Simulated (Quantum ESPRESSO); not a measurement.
# Ag2S (Ag2S alpha) (P2_1/c) in Quantum ESPRESSO: reference runs

Reference runs on Ag2S (Ag2S alpha): the cell as given.

All numbers are computed with Quantum ESPRESSO 7.5; they aren't measurements. Logs are shortened: lines on timing, memory, paths and dates and some standing lists are left out, and cuts for length are marked.

**1. Starting point**

The structure is monoclinic, space group P2_1/c (No. 14). Conventional cell: a = 4.231 Å, b = 6.930 Å, c = 8.290 Å, α = 90.00°, β = 110.70°, γ = 90.00°. Around Ag (site symmetry 1) lie 3 S at 2.55 to 2.70 Å. Ag (site symmetry 1) is surrounded by 2 S at 2.48 to 2.51 Å. S (site symmetry 1) has 5 Ag at 2.48 to 2.70 Å as nearest neighbours.

**2. Single point, PBE**

pw.in reads:

```
&CONTROL
  calculation = 'scf'
  prefix = 'pwscf'
  outdir = './tmp'
  pseudo_dir = './pseudo'
  tprnfor = .true.
  tstress = .true.
  disk_io = 'nowf'
/
&SYSTEM
  ibrav = 0
  nat = 12
  ntyp = 2
  ecutwfc = 60
  ecutrho = 440
  nbnd = 110
  occupations = 'smearing'
  smearing = 'fd'
  degauss = 0.00367493
/
&ELECTRONS
  conv_thr = 2.4d-09
  electron_maxstep = 120
  mixing_beta = 0.5
/
ATOMIC_SPECIES
Ag   107.8682 Ag_ONCV_PBE-1.0.oncvpsp.upf
S     32.0600 s_pbe_v1.4.uspp.F.UPF
CELL_PARAMETERS angstrom
   4.2310000000    0.0000000000    0.0000000000
   0.0000000000    6.9300000000    0.0000000000
  -2.9302236439    0.0000000000    7.7552644279
ATOMIC_POSITIONS crystal
Ag     0.8535000000    0.8213000000    0.0638000000
Ag     0.1465000000    0.3213000000    0.4362000000
Ag     0.1465000000    0.1787000000    0.9362000000
Ag     0.8535000000    0.6787000000    0.5638000000
Ag     0.4562000000    0.5169000000    0.1925000000
Ag     0.5438000000    0.0169000000    0.3075000000
Ag     0.5438000000    0.4831000000    0.8075000000
Ag     0.4562000000    0.9831000000    0.6925000000
S      0.2388000000    0.7380000000    0.3694000000
S      0.7612000000    0.2380000000    0.1306000000
S      0.7612000000    0.2620000000    0.6306000000
S      0.2388000000    0.7620000000    0.8694000000
K_POINTS automatic
7 4 4 0 0 0
```

Potentials or basis: SSSP 1.3 efficiency PBE.

Command:

```bash
$ OMP_NUM_THREADS=1 mpirun -n 2 pw.x -nk 2 -in pw.in > pw.out
```

pw.out:

```text
This program is part of the open-source Quantum ESPRESSO suite
     for quantum simulation of materials; please cite
[... 13 lines left out ...]
     --------------------
     sticks:   dense  smooth     PW     G-vecs:    dense   smooth      PW
     Sum        3663    1995    571               239189    96377   14383

     Using Slab Decomposition

     bravais-lattice index     =            0
     lattice parameter (alat)  =       7.9954  a.u.
     unit-cell volume          =    1534.5091 (a.u.)^3
     number of atoms/cell      =           12
     number of atomic types    =            2
     number of electrons       =       176.00
     number of Kohn-Sham states=          110
     kinetic-energy cutoff     =      60.0000  Ry
     charge density cutoff     =     440.0000  Ry
     scf convergence threshold =      2.4E-09
     mixing beta               =       0.5000
     number of iterations used =            8  plain     mixing
     Exchange-correlation=  SLA  PW   PBX  PBC
                           (   1   4   3   4   0   0   0)

     celldm(1)=   7.995431  celldm(2)=   0.000000  celldm(3)=   0.000000
     celldm(4)=   0.000000  celldm(5)=   0.000000  celldm(6)=   0.000000

     crystal axes: (cart. coord. in units of alat)
               a(1) = (   1.000000   0.000000   0.000000 )
               a(2) = (   0.000000   1.637911   0.000000 )
               a(3) = (  -0.692561   0.000000   1.832963 )

     reciprocal axes: (cart. coord. in units 2 pi/alat)
               b(1) = (  1.000000 -0.000000  0.377837 )
               b(2) = (  0.000000  0.610534 -0.000000 )
               b(3) = (  0.000000  0.000000  0.545565 )

     PseudoPot. # 1 for Ag read from file:
     Ag_ONCV_PBE-1.0.oncvpsp.upf
     Pseudo is Norm-conserving, Zval = 19.0
     Generated using ONCVPSP code by D. R. Hamann
     Using radial grid of 1398 points,  6 beta functions with:
                l(1) =   0
                l(2) =   0
                l(3) =   1
                l(4) =   1
                l(5) =   2
                l(6) =   2

     PseudoPot. # 2 for S  read from file:
     s_pbe_v1.4.uspp.F.UPF
     Pseudo is Ultrasoft + core correction, Zval =  6.0
     Generated by new atomic code, or converted to UPF format
     Using radial grid of  907 points,  6 beta functions with:
                l(1) =   0
                l(2) =   0
                l(3) =   1
                l(4) =   1
                l(5) =   2
                l(6) =   2
     Q(r) pseudized with  8 coefficients,  rinner =    1.300   1.300   1.300
                                                       1.300   1.300

     atomic species   valence    mass     pseudopotential
     Ag               19.00   107.86820     Ag( 1.00)
     S                 6.00    32.06000     S ( 1.00)

      4 Sym. Ops., with inversion, found ( 2 have fractional translation)

   Cartesian axes

     site n.     atom                  positions (alat units)
         1        Ag     tau(   1) = (   0.8093146   1.3452160   0.1169430  )
         2        Ag     tau(   2) = (  -0.1555949   0.5262607   0.7995383  )
         3        Ag     tau(   3) = (  -0.5018752   0.2926946   1.7160195  )
         4        Ag     tau(   4) = (   0.4630344   1.1116500   1.0334243  )
         5        Ag     tau(   5) = (   0.3228821   0.8466360   0.3528453  )
         6        Ag     tau(   6) = (   0.3308376   0.0276807   0.5636360  )
         7        Ag     tau(   7) = (  -0.0154426   0.7912746   1.4801172  )
         8        Ag     tau(   8) = (  -0.0233982   1.6102300   1.2693265  )
         9        S      tau(   9) = (  -0.0170319   1.2087781   0.6770964  )
        10        S      tau(  10) = (   0.6707516   0.3898227   0.2393849  )
        11        S      tau(  11) = (   0.3244713   0.4291326   1.1558662  )
        12        S      tau(  12) = (  -0.3633121   1.2480879   1.5935776  )

     number of k points=    45  Fermi-Dirac smearing, width (Ry)=  0.0037
                       cart. coord. in units 2pi/alat
        k(    1) = (   0.0000000   0.0000000   0.0000000), wk =   0.0178571
        k(    2) = (   0.0000000   0.0000000   0.1363912), wk =   0.0357143
        k(    3) = (   0.0000000   0.0000000  -0.2727824), wk =   0.0178571
        k(    4) = (   0.0000000   0.1526335   0.0000000), wk =   0.0357143
        k(    5) = (   0.0000000   0.1526335   0.1363912), wk =   0.0714286
        k(    6) = (   0.0000000   0.1526335  -0.2727824), wk =   0.0357143
[... 37 lines left out ...]
        k(   44) = (   0.4285714  -0.3052670  -0.1108524), wk =   0.0357143
        k(   45) = (   0.4285714  -0.3052670   0.0255388), wk =   0.0357143

     Dense  grid:   239189 G-vectors     FFT dimensions: (  54,  90, 108)

     Smooth grid:    96377 G-vectors     FFT dimensions: (  40,  72,  80)

     Initial potential from superposition of free atoms

     starting charge     175.9975, renormalised to     176.0000
     Starting wfcs are   96 randomized atomic wfcs +   14 random wfcs

     Self-consistent Calculation

     iteration #  1     ecut=    60.00 Ry     beta= 0.50
     Davidson diagonalization with overlap
     ethr =  1.00E-02,  avg # of iterations =  4.0

     Threshold (ethr) on eigenvalues was too large:
     Diagonalizing with lowered threshold

     Davidson diagonalization with overlap
     ethr =  3.34E-04,  avg # of iterations =  2.8

     total energy              =   -2394.89579896 Ry
     estimated scf accuracy    <       0.57679739 Ry

     iteration #  2     ecut=    60.00 Ry     beta= 0.50
     Davidson diagonalization with overlap
     ethr =  3.28E-04,  avg # of iterations =  2.2

     total energy              =   -2395.03071098 Ry
     estimated scf accuracy    <       0.07256139 Ry

     iteration #  3     ecut=    60.00 Ry     beta= 0.50
     Davidson diagonalization with overlap
     ethr =  4.12E-05,  avg # of iterations =  7.2

     total energy              =   -2395.04392708 Ry
     estimated scf accuracy    <       0.00660540 Ry

     iteration #  4     ecut=    60.00 Ry     beta= 0.50
     Davidson diagonalization with overlap
     ethr =  3.75E-06,  avg # of iterations =  6.0

     total energy              =   -2395.04460793 Ry
     estimated scf accuracy    <       0.00073373 Ry

     iteration #  5     ecut=    60.00 Ry     beta= 0.50
     Davidson diagonalization with overlap
     ethr =  4.17E-07,  avg # of iterations =  2.0

     total energy              =   -2395.04468335 Ry
     estimated scf accuracy    <       0.00003145 Ry

     iteration #  6     ecut=    60.00 Ry     beta= 0.50
     Davidson diagonalization with overlap
     ethr =  1.79E-08,  avg # of iterations =  3.2

     total energy              =   -2395.04468953 Ry
     estimated scf accuracy    <       0.00000825 Ry

     iteration #  7     ecut=    60.00 Ry     beta= 0.50
     Davidson diagonalization with overlap
     ethr =  4.69E-09,  avg # of iterations =  2.0

     total energy              =   -2395.04469064 Ry
     estimated scf accuracy    <       0.00000116 Ry

     iteration #  8     ecut=    60.00 Ry     beta= 0.50
     Davidson diagonalization with overlap
     ethr =  6.57E-10,  avg # of iterations =  2.5

     total energy              =   -2395.04469082 Ry
     estimated scf accuracy    <       0.00000002 Ry

     iteration #  9     ecut=    60.00 Ry     beta= 0.50
     Davidson diagonalization with overlap
     ethr =  1.23E-11,  avg # of iterations =  4.4

     total energy              =   -2395.04469084 Ry
     estimated scf accuracy    <          3.3E-09 Ry

     iteration # 10     ecut=    60.00 Ry     beta= 0.50
     Davidson diagonalization with overlap
     ethr =  1.87E-12,  avg # of iterations =  2.0

     End of self-consistent calculation

          k = 0.0000 0.0000 0.0000 ( 12043 PWs)   bands (ev):

   -78.9091 -78.9086 -78.9085 -78.9083 -78.8910 -78.8907 -78.8901 -78.8900
   -42.4511 -42.4466 -42.4454 -42.4430 -42.3865 -42.3832 -42.3810 -42.3795
   -42.3762 -42.3760 -42.3623 -42.3591 -42.3477 -42.3467 -42.3432 -42.3403
   -42.3388 -42.3377 -42.3351 -42.3305 -42.3218 -42.3182 -42.3174 -42.3163
    -0.8321  -0.3438  -0.2587  -0.1290   6.4589   6.6252   6.7441   6.8382
     6.8592   6.9330   7.1879   7.4211   7.5634   7.8060   7.9297   7.9609
     7.9996   8.1147   8.1154   8.2252   8.2502   8.3662   8.3687   8.4516
     8.4554   8.6228   8.6365   8.7071   8.7484   8.8307   8.9347   8.9618
     8.9859   9.0496   9.0613   9.0718   9.0904   9.1969   9.2143   9.3043
     9.3214   9.3753   9.4495   9.6252   9.6717   9.7256   9.9036  10.0406
    10.8095  10.8949  11.0662  11.6670  11.6685  11.8131  12.2778  12.3706
    13.0339  13.4616  14.9202  15.4042  15.4956  16.5459  16.9479  17.2428
    17.6524  17.7773  19.2108  19.5005  19.8316  19.9708  20.1598  20.1700
    20.1936  20.4359  20.7797  20.9292  21.0872  21.3134

          k = 0.0000 0.0000 0.1364 ( 12041 PWs)   bands (ev):

   -78.9090 -78.9087 -78.9085 -78.9083 -78.8909 -78.8907 -78.8901 -78.8900
   -42.4506 -42.4476 -42.4447 -42.4433 -42.3861 -42.3838 -42.3807 -42.3796
   -42.3763 -42.3761 -42.3617 -42.3594 -42.3475 -42.3464 -42.3440 -42.3411
   -42.3376 -42.3367 -42.3356 -42.3313 -42.3215 -42.3185 -42.3176 -42.3161
    -0.7719  -0.4345  -0.2340  -0.1350   6.5855   6.6634   6.6958   6.7809
     6.8837   7.0424   7.0805   7.4555   7.5657   7.7339   7.9616   8.0143
     8.0749   8.1121   8.1289   8.2299   8.2423   8.2559   8.3521   8.3777
     8.5212   8.5545   8.6029   8.7392   8.7502   8.8117   8.8224   8.8871
     8.9193   9.0060   9.0568   9.1174   9.1488   9.1641   9.2513   9.3377
     9.3819   9.4081   9.4589   9.5854   9.6673   9.7702   9.9752  10.1866
    10.5713  10.9919  11.0760  11.5806  11.6583  11.7839  12.0562  12.2337
    13.4020  13.9948  14.5977  15.4225  15.8654  16.7566  16.8493  17.2185
    17.4889  17.6271  18.7263  18.7358  19.0784  19.8195  19.9434  20.1500
    20.3703  20.5401  20.9213  20.9397  21.0169  21.5443

          k = 0.0000 0.0000-0.2728 ( 12022 PWs)   bands (ev):

   -78.9088 -78.9088 -78.9084 -78.9084 -78.8908 -78.8908 -78.8900 -78.8900
   -42.4493 -42.4493 -42.4439 -42.4439 -42.3851 -42.3851 -42.3800 -42.3800
   -42.3763 -42.3763 -42.3604 -42.3604 -42.3470 -42.3470 -42.3429 -42.3429
   -42.3367 -42.3367 -42.3337 -42.3337 -42.3202 -42.3202 -42.3165 -42.3165
    -0.6157  -0.6157  -0.1779  -0.1779   6.6375   6.6375   6.8441   6.8441
     6.9189   6.9189   7.2039   7.2039   7.6772   7.6772   8.0030   8.0030
     8.1340   8.1340   8.1800   8.1800   8.2501   8.2501   8.2924   8.2924
     8.4900   8.4900   8.6643   8.6643   8.7009   8.7009   8.8519   8.8519
     9.0220   9.0220   9.0602   9.0602   9.1805   9.1805   9.2245   9.2245
     9.4547   9.4547   9.6108   9.6108   9.8207   9.8207   9.9882   9.9882
    10.6472  10.6472  11.3711  11.3711  11.6948  11.6948  12.0887  12.0887
    13.9949  13.9949  14.9340  14.9340  16.5785  16.5785  17.1312  17.1312
    17.3467  17.3467  17.9190  17.9190  19.5722  19.5722  20.0344  20.0344
    20.5433  20.5433  20.5953  20.5953  21.4148  21.4148
[... 683 lines left out ...]
   -78.9087 -78.9087 -78.9084 -78.9084 -78.8909 -78.8909 -78.8901 -78.8901
   -42.4484 -42.4484 -42.4454 -42.4454 -42.3849 -42.3849 -42.3810 -42.3810
   -42.3766 -42.3766 -42.3617 -42.3617 -42.3457 -42.3457 -42.3435 -42.3435
   -42.3373 -42.3373 -42.3334 -42.3334 -42.3184 -42.3184 -42.3171 -42.3171
    -0.2918  -0.2918  -0.2234  -0.2234   6.6487   6.6487   6.7865   6.7865
     7.1104   7.1104   7.3801   7.3801   7.5549   7.5549   7.7632   7.7632
     8.1424   8.1424   8.2342   8.2342   8.2923   8.2923   8.4785   8.4785
     8.5960   8.5960   8.6702   8.6702   8.8250   8.8250   8.8838   8.8838
     8.9163   8.9163   8.9901   8.9901   9.0839   9.0839   9.1566   9.1566
     9.2475   9.2475   9.4268   9.4268   9.6325   9.6325   9.9355   9.9355
    10.3640  10.3640  11.0669  11.0669  11.5370  11.5370  11.8741  11.8741
    14.7840  14.7840  15.4338  15.4338  15.8926  15.8926  16.8188  16.8188
    16.9197  16.9197  17.7270  17.7270  18.8590  18.8590  19.2997  19.2997
    20.2379  20.2379  21.1607  21.1607  22.3613  22.3613

          k = 0.4286-0.3053 0.0255 ( 12050 PWs)   bands (ev):

   -78.9087 -78.9087 -78.9084 -78.9084 -78.8909 -78.8909 -78.8901 -78.8901
   -42.4482 -42.4482 -42.4456 -42.4456 -42.3850 -42.3850 -42.3809 -42.3809
   -42.3766 -42.3766 -42.3617 -42.3617 -42.3463 -42.3463 -42.3435 -42.3435
   -42.3371 -42.3371 -42.3328 -42.3328 -42.3191 -42.3191 -42.3167 -42.3167
    -0.2919  -0.2919  -0.2230  -0.2230   6.5492   6.5492   6.8842   6.8842
     7.2165   7.2165   7.2679   7.2679   7.6193   7.6193   7.6946   7.6946
     8.1580   8.1580   8.2399   8.2399   8.3568   8.3568   8.4650   8.4650
     8.5398   8.5398   8.6550   8.6550   8.7853   8.7853   8.8526   8.8526
     8.9475   8.9475   8.9968   8.9968   9.0867   9.0867   9.1772   9.1772
     9.2779   9.2779   9.4187   9.4187   9.4898   9.4898  10.0407  10.0407
    10.3071  10.3071  11.2876  11.2876  11.6756  11.6756  11.7685  11.7685
    14.3216  14.3216  15.6723  15.6723  15.9655  15.9655  16.5251  16.5251
    17.0647  17.0647  17.5704  17.5704  18.7286  18.7286  19.8961  19.8961
    20.2547  20.2547  21.3875  21.3875  22.6151  22.6158

     the Fermi energy is    12.7654 ev

!    total energy              =   -2395.04469084 Ry
     estimated scf accuracy    <          3.4E-10 Ry
     smearing contrib. (-TS)   =      -0.00000484 Ry
     internal energy E=F+TS    =   -2395.04468600 Ry

     The total energy is F=E-TS. E is the sum of the following terms:
     one-electron contribution =   -1187.65315584 Ry
     hartree contribution      =     660.50468861 Ry
     xc contribution           =    -250.79837309 Ry
     ewald contribution        =   -1617.09784567 Ry

     convergence has been achieved in  10 iterations

     Forces acting on atoms (cartesian axes, Ry/au):

     atom    1 type  1   force =     0.00024642   -0.00158574    0.00003435
     atom    2 type  1   force =    -0.00024642   -0.00158574   -0.00003435
     atom    3 type  1   force =    -0.00024642    0.00158574   -0.00003435
     atom    4 type  1   force =     0.00024642    0.00158574    0.00003435
     atom    5 type  1   force =    -0.00148147    0.00171176    0.00315763
     atom    6 type  1   force =     0.00148147    0.00171176   -0.00315763
     atom    7 type  1   force =     0.00148147   -0.00171176   -0.00315763
     atom    8 type  1   force =    -0.00148147   -0.00171176    0.00315763
     atom    9 type  2   force =     0.00197839   -0.00306850   -0.00236572
     atom   10 type  2   force =    -0.00197839   -0.00306850    0.00236572
     atom   11 type  2   force =    -0.00197839    0.00306850    0.00236572
     atom   12 type  2   force =     0.00197839    0.00306850   -0.00236572

     Total force =     0.012099     Total SCF correction =     0.000030

     Computing stress (Cartesian axis) and pressure

          total   stress  (Ry/bohr**3)                   (kbar)     P=       19.91
   0.00015322   0.00000000   0.00002450           22.54        0.00        3.60
   0.00000000   0.00014397   0.00000000            0.00       21.18        0.00
   0.00002450   0.00000000   0.00010884            3.60        0.00       16.01

=------------------------------------------------------------------------------=
   JOB DONE.
=------------------------------------------------------------------------------=
```

Wall time 16 min (2 MPI ranks of Intel Xeon Platinum 8259CL at 2.50GHz (Skylake/Cascade Lake), shared host); peak memory 2 GiB.

Results:

```
Free energy            : -32586.2431 eV
Pressure               : 2.0 GPa
Largest force          : 0.112 eV/Å
Band gap on the k mesh : 0.64 eV, indirect (least direct gap 0.66 eV)
```

Forces in eV/Å, atoms in the order of the input:
```
Ag   0.006 -0.041  0.001
Ag  -0.006 -0.041 -0.001
Ag  -0.006  0.041 -0.001
Ag   0.006  0.041  0.001
Ag  -0.038  0.044  0.081
Ag   0.038  0.044 -0.081
Ag   0.038 -0.044 -0.081
Ag  -0.038 -0.044  0.081
S    0.051 -0.079 -0.061
S   -0.051 -0.079  0.061
S   -0.051  0.079  0.061
S    0.051  0.079 -0.061
```

Levels at points of the mesh, in eV from the valence-band top:
```csv
k point,band 84,band 85,band 86,band 87,band 88,band 89,band 90,band 91,band 92,band 93
"(0.00, 0.00, 0.00)",-0.73,-0.73,-0.58,-0.12,-0.03,0.64,1.07,2.52,3.01,3.10
"(0.00, 0.00, -0.50)",-1.02,-0.70,-0.70,-0.31,-0.31,1.60,1.60,2.54,2.54,4.18
"(0.00, -0.50, 0.00)",-0.80,-0.54,-0.54,-0.10,-0.10,1.27,1.27,1.61,1.61,4.13
"(0.00, -0.50, -0.50)",-1.27,-0.53,-0.53,-0.35,-0.35,1.99,1.99,2.09,2.09,4.15
```

Caveat: an odd mesh through Γ misses points on the zone boundary, where band edges often lie.
